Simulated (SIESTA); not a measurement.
Wanted: the native input for a SIESTA 5.4.2 run.

```yaml
Task: single point
Functional: PBE
Potentials_or_basis: PseudoDojo 0.4 standard (PBE files)
Basis: DZDP (energy shift 0.003 Ry; two zetas on semicore shells)
Grid_cutoff: 800 Ry
Energy_shift: 0.003 Ry
k_mesh: 10 × 10 × 10
Occupations: fermi-dirac, width 0.05 eV
Spin: no spin polarisation
```

NbC (Niobocarbide):

```
CELL_PARAMETERS angstrom
0.00000 2.23455 2.23455
2.23455 0.00000 2.23455
2.23455 2.23455 0.00000
ATOMIC_POSITIONS crystal
Nb 0.00000 0.00000 0.00000
C 0.50000 0.50000 0.50000
```

These files were run (other wordings do the same):

NbC.fdf

```
SystemName                      Niobocarbide
SystemLabel                     NbC
NumberOfSpecies                 2
NumberOfAtoms                   2
%block ChemicalSpeciesLabel
  1  41 Nb
  2   6 C
%endblock ChemicalSpeciesLabel

LatticeConstant                 1.0 Ang
%block LatticeVectors
     0.0000000000     2.2345500000     2.2345500000
     2.2345500000     0.0000000000     2.2345500000
     2.2345500000     2.2345500000     0.0000000000
%endblock LatticeVectors
AtomicCoordinatesFormat         Fractional
%block AtomicCoordinatesAndAtomicSpecies
     0.0000000000     0.0000000000     0.0000000000  1  Nb
     0.5000000000     0.5000000000     0.5000000000  2  C
%endblock AtomicCoordinatesAndAtomicSpecies

%block kgrid.MonkhorstPack
   10   0   0  0.0
    0  10   0  0.0
    0   0  10  0.0
%endblock kgrid.MonkhorstPack
XC.Functional                   GGA
XC.Authors                      PBE
PAO.BasisSize                   DZDP
PAO.EnergyShift                 0.003 Ry
Mesh.Cutoff                     800 Ry
OccupationFunction              FD
ElectronicTemperature           0.05 eV
MaxSCFIterations                120
SCF.MustConverge                false
SCF.Mixer.Method                Pulay
SCF.Mixer.Weight                0.25
SCF.Mixer.History               8
SCF.DM.Tolerance                5.0e-05
SCF.H.Tolerance                 1.0e-03 eV
WriteForces                     true
Charge.Mulliken                 end
%block PAO.PolarizationScheme
  Nb non-perturbative
  C non-perturbative
%endblock PAO.PolarizationScheme
%block PAO.Basis
  Nb 5
  n=4 0 2
    3.366 0.000
  n=5 0 2
    9.205 0.000
  n=4 1 2
    3.905 0.000
  n=5 1 2
    9.205 0.000
  n=4 2 2
    7.356 0.000
%endblock PAO.Basis
```

Potentials or basis: PseudoDojo 0.4 standard (PBE files), DZDP (energy shift 0.003 Ry; two zetas on semicore shells).

Launch:

```sh
$ siesta NbC.fdf > NbC.out 2>&1
```

Results of the run:

The pressure is 7.5 GPa and the band gap on the k mesh is none (metal or under the smearing width).

Caveat: the basis of atomic orbitals isn't converged, which shifts pressures, moduli and gaps.

Wall time 2.3 min on 1 thread of Intel(R) Xeon(R) 6975P-C (Granite Rapids), with other jobs on the host, peak memory 0.4 GiB.
